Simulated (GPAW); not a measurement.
NbB2 in GPAW: the effect of potentials

The system is NbB2.

```xyz
3
Lattice="3.0860 0.0000 0.0000 -1.5430 2.6726 0.0000 0.0000 0.0000 3.3060" Properties=species:S:1:pos:R:3 pbc="T T T"
Nb    0.0000    0.0000    0.0000
B     1.5430    0.8909    1.6530
B     0.0000    1.7817    1.6530
```

Alike in all runs:

* Program: GPAW 26.7.0
* Task: band structure
* Functional: LDA
* Cutoff: 800 eV
* Basis: pw
* k mesh: 10 × 10 × 8
* Occupations: fermi-dirac, width 0.05 eV
* Spin: no spin polarisation

```tsv
potentials	pressure (GPa)
GPAW stock	-6.7
GPAW stock, other valence	?
PAW data sets made by gpaw-setup for the functional	-6.7
JTH PAW 2.0	-5.6
```

**Question.** What does the run with potentials GPAW stock, other valence give?

**Answer.** Pressure -1.2 GPa.

Caveats: the program truncates these outside data sets (some runs).

The runs don't all hold the same shells in valence.

Run times: 4 timed runs behind this (LDA band structure; inputs of 3 atoms) needed 75 to 88 s of wall time each, on one thread of Arm Neoverse V1. The hosts were shared, so the times are rough.
